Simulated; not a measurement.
Computed with DFT PBEsol, scalar-relativistic, plane waves, PAW. All cells share a 420 eV cutoff and Γ-centred k meshes spaced at most 0.3 Å⁻¹ (0.19 for metals, 2π included).

All energies are static (0 K, no zero-point motion). Only the structures computed here compete, so a lower one can exist. The k mesh leaves about 4 meV/atom of noise in metals. No run is spin-polarised.

15 distinct structures were compared, and only named types are asked about.

Problem. Which is lower for As, the simple cubic or the simple hexagonal structure, and by how much?

Solution. The simple cubic structure, by 160 meV/atom. It takes 19.4 Å³/atom against 19.2.

Problem. Which is lower for As, the beta-tin or the hcp structure, and by how much?

Solution. The beta-tin structure, by 248 meV/atom. It takes 19.4 Å³/atom against 18.4.

Problem. Which is lower for As, the simple hexagonal or the grey arsenic (A7) structure, and by how much?

Solution. The grey arsenic (A7) structure, by 233 meV/atom. It takes 20.9 Å³/atom against 19.2.

Run times: 20 of the runs behind this (PBEsol cell relaxation) took 8.7 s to 5.6 min of wall time each (median 77 s), on 1 to 2 threads of Intel Xeon 6975P-C (Granite Rapids), where recorded. Some hosts were shared with other jobs. The program was a development build.
